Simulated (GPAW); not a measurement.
# GaP (F-43m) in GPAW: settings compared

Aim: see how the results for GaP move with the level of theory and the settings. Levels: PBE, PBEsol, PBEsol+D3. Tasks: relaxation of the atoms, relaxation of cell and atoms.

All numbers are computed with GPAW 26.7.0; they aren't measurements. Logs are shortened: lines on timing, memory, paths and dates and some standing lists are left out, and cuts for length are marked. The log counts tension as positive stress, the text compression.

## 1. The crystal as given

Symmetry: F-43m, No. 216, cubic system. Conventional cell: a = 5.451 Å, b = 5.451 Å, c = 5.451 Å, α = 90.00°, β = 90.00°, γ = 90.00°. Ga (site symmetry -43m) is surrounded by 4 P at 2.36 Å. Around P (site symmetry -43m) lie 4 Ga at 2.36 Å.

## 2. Relaxation of the atoms, PBE (strain = 0.04)

The input, run.py:

```python
from ase.io import read, write
from ase.optimize import BFGS
from gpaw import GPAW, PW

atoms = read('POSCAR')

calc = GPAW(mode=PW(600),
            xc='PBE',
            kpts={'size': (8, 8, 8), 'gamma': True},
            occupations={'name': 'fermi-dirac', 'width': 0.05},
            nbands=11,
            convergence={'density': 1e-05, 'forces': 0.0001},
            maxiter=150,
            txt='gpaw.txt')
atoms.calc = calc
opt = BFGS(atoms, trajectory='relax.traj', logfile='-')
done = opt.run(fmax=0.02, steps=60)
calc.write('gs.gpw')
write('result.traj', atoms)
print('Converged:', done)
print('Cell:', atoms.cell.cellpar().round(4))
print('Volume:', round(atoms.get_volume(), 4))
print(atoms.get_scaled_positions().round(5))
```

The input, POSCAR:

```
GaP
1.0
    0.0000000000      2.7252500000      2.7252500000
    2.8342600000      0.0000000000      2.7252500000
    2.8342600000      2.7252500000      0.0000000000
Ga P
1 1
Direct
    0.0000000000      0.0000000000      0.0000000000
    0.7500000000      0.7500000000      0.7500000000
```

Potentials or basis: GPAW PAW data sets (gpaw-data 1.2.1), pw.

Command:

```
OMP_NUM_THREADS=1 python run.py
```

gpaw.txt:

```text
__  _  _
 | _ |_)|_||  |
 |__||  | ||/\| - 26.7.0

Input parameters:
  mode=PW(ecut=600.0),
  convergence={'density': 1e-05, 'forces': 0.0001},
  kpts=MonkhorstPack(size=(8, 8, 8), gamma=True),
  maxiter=150,
  nbands=11,
  occupations=Occupations(name='fermi-dirac', width=0.05),
  xc=XC(name='PBE')

Diagonalizing LCAO Hamiltonian
Converting LCAO to pw mode

                    P

       Ga

Atoms  # Å, Bohr magnetons
|   | symbol |        x |        y |        z |    initial magnetic moments |
|---|--------|----------|----------|----------|-----------------------------|
| 0 |     Ga | 0.000000 | 0.000000 | 0.000000 | ( 0.0000,  0.0000,  0.0000) |
| 1 |      P | 4.251390 | 4.087875 | 4.087875 | ( 0.0000,  0.0000,  0.0000) |

Unit cell  # Å
| periodic |        x |        y |        z |  lengths |    angles |
|----------|----------|----------|----------|----------|-----------|
|      yes | 0.000000 | 2.725250 | 2.725250 | 3.854086 | 58.694555 |
|      yes | 2.834260 | 0.000000 | 2.725250 | 3.931923 | 60.652722 |
|      yes | 2.834260 | 2.725250 | 0.000000 | 3.931923 | 60.652722 |

Number of symmetries: 8
Symmetry operations  # r_c * U_cc + t_c -> r_c
|   | kind |            matrix            |
|---|------|------------------------------|
| 0 |  E   |  1, 0, 0,  0, 1, 0,  0, 0, 1 |
| 1 |  σ   |  1, 0, 0,  0, 0, 1,  0, 1, 0 |
| 2 |  C2  |  0, 1,-1,  1, 0,-1,  0, 0,-1 |
| 3 |  S4  |  0, 1,-1,  0, 0,-1,  1, 0,-1 |
| 4 |  S4  |  0,-1, 1,  1,-1, 0,  0,-1, 0 |
| 5 |  C2  |  0,-1, 1,  0,-1, 0,  1,-1, 0 |
| 6 |  σ   | -1, 0, 0, -1, 1, 0, -1, 0, 1 |
| 7 |  C2  | -1, 0, 0, -1, 0, 1, -1, 1, 0 |

BZ-sampling:
  Number of BZ points: 512
  Number of IBZ points: 59

  Monkhorst-Pack size: [8, 8, 8]
  Monkhorst-Pack shift: [0.0625, 0.0625, 0.0625]

K-points  # in reciprocal-cell coordinates
|     |                                coordinates |     weight |
|-----|--------------------------------------------|------------|
|   0 | (  0.00000000,   0.00000000,   0.00000000) | 0.00195312 |
|   1 | (  0.00000000,   0.12500000,   0.12500000) | 0.00390625 |
|   2 | (  0.00000000,   0.25000000,   0.25000000) | 0.00390625 |
|   3 | (  0.00000000,   0.37500000,   0.37500000) | 0.00390625 |
|   4 | (  0.00000000,   0.50000000,   0.50000000) | 0.00195312 |
|   5 | (  0.12500000,   0.12500000,   0.00000000) | 0.00781250 |
|   6 | (  0.12500000,   0.12500000,   0.12500000) | 0.01562500 |
|   7 | (  0.12500000,   0.25000000,   0.12500000) | 0.01562500 |
|   8 | (  0.12500000,   0.25000000,   0.25000000) | 0.01562500 |
|   9 | (  0.12500000,   0.37500000,   0.25000000) | 0.01562500 |
| ... |                                            |            |
|  58 | (  0.50000000,   0.50000000,   0.50000000) | 0.00781250 |

Plane wave coefficients: 1428
Cutoff: 600.0 eV

Spin-components: 1 (collinear spins)
Bands:           11
Projectors:      10
Spin-degeneracy: 2
Datatype:        complex128

Parallelization:
  kpt:    1
  domain: 1
  band:   1

Density:
  Valence electrons: 8.0
  Components: 1
  Grid points: [24 24 24]
  Charge: 0.0  # |e|

Potential:
  Grid points: [24 24 24]

species:
  Ga:
    name:    Gallium
    Z:       31.0
    valence: 3
    core:    28
    charge:  0.0  # [|e|]
    compensation charges:
      type: gauss
      rc: 0.37  # [Å]
      lmax: 2
    cutoffs:
      filter: 2.06  # [Å]
      core: 4.17  # [Å]
    projectors
    | kind |    occ | energy [eV] | rcut [Å] |
    |------|--------|-------------|----------|
    |   4s |  2.000 |      -8.945 |    1.164 |
    |   4p |  1.000 |      -2.580 |    1.164 |
    |    s |        |      18.266 |    1.164 |
    |    p |        |      24.631 |    1.164 |
    |    d |        |       0.000 |    1.164 |

    Using partial waves for Ga as LCAO basis

  P:
    name:    Phosphorus
    Z:       15.0
    valence: 5
    core:    10
    charge:  0.0  # [|e|]
    compensation charges:
      type: gauss
      rc: 0.30  # [Å]
      lmax: 2
    cutoffs:
      filter: 1.69  # [Å]
      core: 1.81  # [Å]
    projectors
    | kind |    occ | energy [eV] | rcut [Å] |
    |------|--------|-------------|----------|
    |   3s |  2.000 |     -13.968 |    0.953 |
    |   3p |  3.000 |      -5.506 |    0.953 |
    |    s |        |      13.244 |    0.953 |
    |    p |        |      21.705 |    0.953 |
    |    d |        |       0.000 |    0.953 |

    Using partial waves for P as LCAO basis

Reference energy: -62187.585188  # eV

eigensolver:
  PPCG
  Converge bands: occupied
  niter=2

density mixing:
  MSR1-Mixer
  Pratt-step length: 0.05
  Maximum mixing coefficient: 0.75
  Old densities: 10
  SVD Regularization: 0.005
  Good broyden scale: 1.0
  Trust region scale: 1.0
  Backstep threshold: 4.0
  History deletion threshold: 6.0
  Fourier metric: weight=20.0, sigma=0.015

occupation numbers:
  Fermi-Dirac:
    width: 0.0500  # eV

poisson solver:
  ecut: 4800.0  # eV

xc functional:
  name: PBE with 2 nearest neighbor stencil

convergence criteria:
- Maximum integral of absolute [dens]ity change: 1e-05 electrons / valence electron
- Maximum change in the atomic [forces] across last 2 cycles: 0.0001 eV/Ang OR
Maximum error relative to the maximum force is below inf
- Maximum [total energy] change in last 3 cyles: 0.0005 eV / valence electron
- Maximum integral of absolute [eigenst]ate change: 4e-08 eV^2 / valence electron
maximum number of iterations: 150

SCF iterations
|iter     | |      energy | eigst |  dens |force |
|---------|-|-------------|-------|-------|------|
|iter:   1| |   -9.231503 | -0.30 |       |      |
|iter:   2| |   -9.197557 | -2.35 | -0.84 |      |
|iter:   3| |   -9.053840 | -1.92 | -0.87 |      |
|iter:   4| |   -9.054859 | -3.51 | -1.52 |      |
|iter:   5| |   -9.055080c| -4.37 | -2.06 |      |
|iter:   6| |   -9.055116c| -5.65 | -2.81 |      |
|iter:   7| |   -9.055116c| -7.24 | -3.86 |      |
|iter:   8| |   -9.055116c| -7.64c| -4.46 |      |
|iter:   9| |   -9.055116c| -8.66c| -5.33c|      |
|iter:  10| |   -9.055116c| -9.24c| -5.91c|-16.17c|

Converged in 10 steps
Energy contributions relative to reference atoms: (reference = -62187.585188)

Energy contributions:
  Kinetic:          19.552356
  Coulomb:         -17.381753
  Zero:              0.013801
  External:          0.000000
  Xc:              -11.239521
  Entropy:          -0.000000
  Spinorbit:         0.000000
  ----------------------------
  Free energy:      -9.055116
  Extrapolated:     -9.055116

dipole moment: (-11.348532, -10.912050, -10.912050)  # |e|*Ang

Fermi level: 5.340
Eigenvalues  # (at kpt = [0.000, 0.000, 0.000])
| band index |      eig [eV] | occ [0-2] |
|------------|---------------|-----------|
|          0 |        -7.623 |     2.000 |
|          1 |         4.397 |     2.000 |
|          2 |         4.626 |     2.000 |
|          3 |         4.626 |     2.000 |
|          4 |         6.104 |     0.000 |
|          5 |         8.465 |     0.000 |
|          6 |         8.465 |     0.000 |
|          7 |         8.553 |     0.000 |
|          8 |        13.233 |     0.000 |
|          9 |        13.859 |     0.000 |
|         10 |        14.540 |     0.000 |

Gap: 1.478 eV
Transition (v -> c):
  (s=0, k=0, n=3, [0.00, 0.00, 0.00]) -> (s=0, k=0, n=4, [0.00, 0.00, 0.00])
No difference between direct/indirect transitions

Forces  # eV/Ang
|        x |        y |        z |
|----------|----------|----------|
|  0.00000 |  0.00000 |  0.00000 |  # Ga   0
| -0.00000 | -0.00000 | -0.00000 |  # P    1

# Writing to gs.gpw (mode='')
```

It took 15 s on 1 thread of Intel Xeon Platinum 8375C at 2.90GHz (Ice Lake), shared host; peak memory 0.17 GiB.

What came out:

* Free energy: -9.0551 eV
* Band gap on the k mesh: 1.48 eV, direct

Final structure:
```
Ga P
1.0
     0.00000    2.72525    2.72525
     2.83426    0.00000    2.72525
     2.83426    2.72525    0.00000
Ga P
1 1
Direct
  0.00000 0.00000 0.00000
  0.75000 0.75000 0.75000
```

Caveat: the data sets keep Ga 3d, Li 1s and Be 1s frozen, and some such compounds lay over 1.5 % in volume off other programs; the density grid can change from cell to cell, which puts small steps into energies and stress; the relaxation stopped at its first step, so nothing moved; the real-space grid changes only in steps as the cell moves. A k mesh can miss the band edges.

## 3. Relaxation of cell and atoms, PBEsol

The input, run.py:

```python
from ase import Atoms
from ase.filters import FrechetCellFilter
from ase.io import write
from ase.optimize import BFGS
from gpaw import GPAW, PW, setup_paths

setup_paths.insert(0, '.')

atoms = Atoms(['Ga', 'P'],
              cell=[[0.0, 2.72525, 2.72525],
                    [2.72525, 0.0, 2.72525],
                    [2.72525, 2.72525, 0.0]],
              scaled_positions=[[0.0, 0.0, 0.0],
                                [0.75, 0.75, 0.75]],
              pbc=True)

calc = GPAW(mode=PW(600),
            xc='PBEsol',
            kpts={'size': (8, 8, 8), 'gamma': True},
            occupations={'name': 'fermi-dirac', 'width': 0.05},
            nbands=11,
            convergence={'density': 1e-05, 'forces': 0.0001},
            maxiter=150,
            txt='gpaw.txt')
atoms.calc = calc
opt = BFGS(FrechetCellFilter(atoms), trajectory='relax.traj', logfile='-')
done = opt.run(fmax=0.02, steps=60)
calc.write('gs.gpw')
write('result.traj', atoms)
print('Converged:', done)
print('Cell:', atoms.cell.cellpar().round(4))
print('Volume:', round(atoms.get_volume(), 4))
print(atoms.get_scaled_positions().round(5))
```

Potentials or basis: PAW data sets generated in the run's folder for this functional, pw.

Command:

```
gpaw-setup -f PBEsol Ga P
OMP_NUM_THREADS=1 python run.py
```

gpaw.txt:

```text
__  _  _
 | _ |_)|_||  |
 |__||  | ||/\| - 26.7.0

Input parameters:
  mode=PW(ecut=600.0),
  convergence={'density': 1e-05, 'forces': 0.0001},
  kpts=MonkhorstPack(size=(8, 8, 8), gamma=True),
  maxiter=150,
  nbands=11,
  occupations=Occupations(name='fermi-dirac', width=0.05),
  xc=XC(name='PBEsol')

Diagonalizing LCAO Hamiltonian
Converting LCAO to pw mode

                    P

       Ga

Atoms  # Å, Bohr magnetons
|   | symbol |        x |        y |        z |    initial magnetic moments |
|---|--------|----------|----------|----------|-----------------------------|
| 0 |     Ga | 0.000000 | 0.000000 | 0.000000 | ( 0.0000,  0.0000,  0.0000) |
| 1 |      P | 4.087875 | 4.087875 | 4.087875 | ( 0.0000,  0.0000,  0.0000) |

Unit cell  # Å
| periodic |        x |        y |        z |  lengths |    angles |
|----------|----------|----------|----------|----------|-----------|
|      yes | 0.000000 | 2.725250 | 2.725250 | 3.854086 | 60.000000 |
|      yes | 2.725250 | 0.000000 | 2.725250 | 3.854086 | 60.000000 |
|      yes | 2.725250 | 2.725250 | 0.000000 | 3.854086 | 60.000000 |

Number of symmetries: 24
Symmetry operations  # r_c * U_cc + t_c -> r_c
|    | kind |            matrix            |
|----|------|------------------------------|
|  0 |  E   |  1, 0, 0,  0, 1, 0,  0, 0, 1 |
|  1 |  σ   |  1, 0, 0,  0, 0, 1,  0, 1, 0 |
|  2 |  σ   |  1, 0,-1,  0, 1,-1,  0, 0,-1 |
|  3 |  C3  |  1, 0,-1,  0, 0,-1,  0, 1,-1 |
|  4 |  C3  |  1,-1, 0,  0,-1, 1,  0,-1, 0 |
|  5 |  σ   |  1,-1, 0,  0,-1, 0,  0,-1, 1 |
|  6 |  σ   |  0, 1, 0,  1, 0, 0,  0, 0, 1 |
|  7 |  C3  |  0, 1, 0,  0, 0, 1,  1, 0, 0 |
|  8 |  C2  |  0, 1,-1,  1, 0,-1,  0, 0,-1 |
[... 202 lines left out ...]
Stress tensor  # eV/Ang^3
|         x |         y |         z |
|-----------|-----------|-----------|
| -0.009639 | -0.000000 | -0.000000 |
| -0.000000 | -0.009639 |  0.000000 |
| -0.000000 |  0.000000 | -0.009639 |

Forces  # eV/Ang
|        x |       y |        z |
|----------|---------|----------|
| -0.00000 | 0.00000 | -0.00000 |  # Ga   0
| -0.00000 | 0.00000 |  0.00000 |  # P    1

Interpolating wave functions to new cell

                    P

       Ga

Atoms  # Å, Bohr magnetons
|   | symbol |         x |        y |         z |    initial magnetic moments |
|---|--------|-----------|----------|-----------|-----------------------------|
| 0 |     Ga | -0.000000 | 0.000000 | -0.000000 | ( 0.0000,  0.0000,  0.0000) |
| 1 |      P |  4.093576 | 4.093576 |  4.093576 | ( 0.0000,  0.0000,  0.0000) |

Unit cell  # Å
| periodic |        x |        y |        z |  lengths |    angles |
|----------|----------|----------|----------|----------|-----------|
|      yes | 0.000000 | 2.729051 | 2.729051 | 3.859460 | 60.000000 |
|      yes | 2.729051 | 0.000000 | 2.729051 | 3.859460 | 60.000000 |
|      yes | 2.729051 | 2.729051 | 0.000000 | 3.859460 | 60.000000 |

Number of symmetries: 24
Symmetry operations  # r_c * U_cc + t_c -> r_c
|    | kind |            matrix            |
|----|------|------------------------------|
|  0 |  E   |  1, 0, 0,  0, 1, 0,  0, 0, 1 |
|  1 |  σ   |  1, 0, 0,  0, 0, 1,  0, 1, 0 |
|  2 |  σ   |  1, 0,-1,  0, 1,-1,  0, 0,-1 |
|  3 |  C3  |  1, 0,-1,  0, 0,-1,  0, 1,-1 |
|  4 |  C3  |  1,-1, 0,  0,-1, 1,  0,-1, 0 |
|  5 |  σ   |  1,-1, 0,  0,-1, 0,  0,-1, 1 |
|  6 |  σ   |  0, 1, 0,  1, 0, 0,  0, 0, 1 |
|  7 |  C3  |  0, 1, 0,  0, 0, 1,  1, 0, 0 |
|  8 |  C2  |  0, 1,-1,  1, 0,-1,  0, 0,-1 |
[... 200 lines left out ...]
Stress tensor  # eV/Ang^3
|         x |         y |         z |
|-----------|-----------|-----------|
| -0.007202 |  0.000000 |  0.000000 |
|  0.000000 | -0.007202 |  0.000000 |
|  0.000000 |  0.000000 | -0.007202 |

Forces  # eV/Ang
|        x |        y |        z |
|----------|----------|----------|
| -0.00000 | -0.00000 | -0.00000 |  # Ga   0
|  0.00000 | -0.00000 | -0.00000 |  # P    1

Interpolating wave functions to new cell

                    P

       Ga

Atoms  # Å, Bohr magnetons
|   | symbol |         x |         y |         z |    initial magnetic moments |
|---|--------|-----------|-----------|-----------|-----------------------------|
| 0 |     Ga | -0.000000 | -0.000000 | -0.000000 | ( 0.0000,  0.0000,  0.0000) |
| 1 |      P |  4.110754 |  4.110754 |  4.110754 | ( 0.0000,  0.0000,  0.0000) |

Unit cell  # Å
| periodic |         x |        y |         z |  lengths |    angles |
|----------|-----------|----------|-----------|----------|-----------|
|      yes | -0.000000 | 2.740503 |  2.740503 | 3.875656 | 60.000000 |
|      yes |  2.740503 | 0.000000 |  2.740503 | 3.875656 | 60.000000 |
|      yes |  2.740503 | 2.740503 | -0.000000 | 3.875656 | 60.000000 |

Number of symmetries: 24
Symmetry operations  # r_c * U_cc + t_c -> r_c
|    | kind |            matrix            |
|----|------|------------------------------|
|  0 |  E   |  1, 0, 0,  0, 1, 0,  0, 0, 1 |
|  1 |  σ   |  1, 0, 0,  0, 0, 1,  0, 1, 0 |
|  2 |  σ   |  1, 0,-1,  0, 1,-1,  0, 0,-1 |
|  3 |  C3  |  1, 0,-1,  0, 0,-1,  0, 1,-1 |
|  4 |  C3  |  1,-1, 0,  0,-1, 1,  0,-1, 0 |
|  5 |  σ   |  1,-1, 0,  0,-1, 0,  0,-1, 1 |
|  6 |  σ   |  0, 1, 0,  1, 0, 0,  0, 0, 1 |
|  7 |  C3  |  0, 1, 0,  0, 0, 1,  1, 0, 0 |
|  8 |  C2  |  0, 1,-1,  1, 0,-1,  0, 0,-1 |
[... 201 lines left out ...]
Stress tensor  # eV/Ang^3
|         x |         y |         z |
|-----------|-----------|-----------|
| -0.000151 |  0.000000 |  0.000000 |
|  0.000000 | -0.000151 |  0.000000 |
|  0.000000 |  0.000000 | -0.000151 |

Forces  # eV/Ang
|       x |        y |       z |
|---------|----------|---------|
| 0.00000 | -0.00000 | 0.00000 |  # Ga   0
| 0.00000 |  0.00000 | 0.00000 |  # P    1

# Writing to gs.gpw (mode='')
```

stdout:

```text
Step          Energy          fmax
BFGS:    0       -9.824438        0.195105
BFGS:    1       -9.825886        0.146388
BFGS:    2       -9.827810        0.003100
Converged: True
Cell: [ 3.8757  3.8757  3.8757 60.     60.     60.    ]
Volume: 41.1643
[[0.   0.   0.  ]
 [0.75 0.75 0.75]]
```

It took 17 s on 1 thread of Intel Xeon 6975P-C (Granite Rapids), shared host; peak memory 0.17 GiB.

What came out:

- Free energy: -9.8278 eV
- Relaxed volume: 20.58 Å³/atom
- Relaxed cell: a = 3.876 Å, b = 3.876 Å, c = 3.876 Å, α = 60.00°, β = 60.00°, γ = 60.00°
- Space group after relaxing (to 0.05 Å): F-43m (No. 216)
- Energy gained by relaxing: 1.7 meV/atom
- Ionic steps: 3
- Pressure after relaxing: 0.0 GPa
- Band gap on the k mesh: 1.56 eV, indirect (least direct gap 1.67 eV)

The path:
```csv
step,energy change (eV),largest force (eV/Å),pressure (GPa),volume (Å³)
1,0.0000,0.0000,1.54,40.48
2,-0.0014,0.0000,1.15,40.65
3,-0.0034,0.0000,0.02,41.16
```

Final structure:
```yaml
crystal:
  lattice:
    - [0.00000, 2.74050, 2.74050]
    - [2.74050, 0.00000, 2.74050]
    - [2.74050, 2.74050, 0.00000]
  atoms:
    - { symbol: Ga, position: [0.00000, 0.00000, 0.00000] }
    - { symbol: P, position: [0.75000, 0.75000, 0.75000] }
```

Caveat: the data sets keep Ga 3d, Li 1s and Be 1s frozen, and some such compounds lay over 1.5 % in volume off other programs; the real-space grid changes only in steps as the cell moves.

## 4. Relaxation of cell and atoms, PBEsol+D3

run.py: that of step 3 with these lines changed.

```diff
@@ -1,2 +1,3 @@
 from ase import Atoms
+from ase.calculators.mixing import SumCalculator
 from ase.filters import FrechetCellFilter
@@ -4,2 +5,3 @@
 from ase.optimize import BFGS
+from dftd3.ase import DFTD3
 from gpaw import GPAW, PW, setup_paths
@@ -24,3 +26,3 @@
             txt='gpaw.txt')
-atoms.calc = calc
+atoms.calc = SumCalculator([calc, DFTD3(method='pbesol', damping='d3zero')])
 opt = BFGS(FrechetCellFilter(atoms), trajectory='relax.traj', logfile='-')
```

Command:

```
gpaw-setup -f PBEsol Ga P
OMP_NUM_THREADS=1 python run.py
```

Wall time 7.7 s (1 thread of Intel Xeon 6975P-C (Granite Rapids), shared host); peak memory 0.15 GiB.

Results (log left out):

```
Free energy                : -10.1443 eV
Pressure after relaxing    : 0.2 GPa
Band gap on the k mesh     : 1.53 eV, indirect (least direct gap 1.81 eV)
Dispersion energy per atom : -0.160 eV
```

Final structure:
```
CELL_PARAMETERS angstrom
0.00000 2.72525 2.72525
2.72525 0.00000 2.72525
2.72525 2.72525 0.00000
ATOMIC_POSITIONS crystal
Ga 0.00000 0.00000 0.00000
P 0.75000 0.75000 0.75000
```

Levels at points of the mesh, in eV from the valence-band top:
```csv
k point,band 1,band 2,band 3,band 4,band 5,band 6,band 7
"(0.00, 0.00, 0.00)",-12.49,0.00,0.00,0.00,1.81,3.87,3.87
"(0.50, 0.50, 0.00)",-9.65,-6.77,-2.69,-2.69,1.53,1.75,10.58
"(0.50, 0.50, 0.50)",-10.55,-6.66,-1.12,-1.12,1.64,4.68,4.68
```

Caveat: the data sets keep Ga 3d, Li 1s and Be 1s frozen, and some such compounds lay over 1.5 % in volume off other programs; the relaxation stopped at its first step, so nothing moved; the real-space grid changes only in steps as the cell moves. PBEsol gaps usually lie below the measured ones, often by a third to a half.

## 5. Overview

```tsv
task	level	potentials or basis	cell	gap on the mesh (eV)	pressure (GPa)
relaxation of the atoms	PBE	GPAW PAW data sets (gpaw-data 1.2.1), pw	atoms relaxed from: strain = 0.04	1.48	-
relaxation of cell and atoms	PBEsol	PAW data sets generated in the run's folder for this functional, pw	relaxed	1.56	0.0
relaxation of cell and atoms	PBEsol+D3	PAW data sets generated in the run's folder for this functional, pw	relaxed	1.53	0.2
```

Alike in all rows: no spin polarisation; k mesh 8 × 8 × 8; cutoff (eV) 600; smearing fermi-dirac 0.05 eV.

Caveats: the data sets keep Ga 3d, Li 1s and Be 1s frozen, and some such compounds lay over 1.5 % in volume off other programs; the real-space grid changes only in steps as the cell moves; the relaxation stopped at its first step, so nothing moved (some runs); the density grid can change from cell to cell, which puts small steps into energies and stress (some runs).

Total energies depend on the potentials used, so only differences within one code and one set of settings carry meaning.
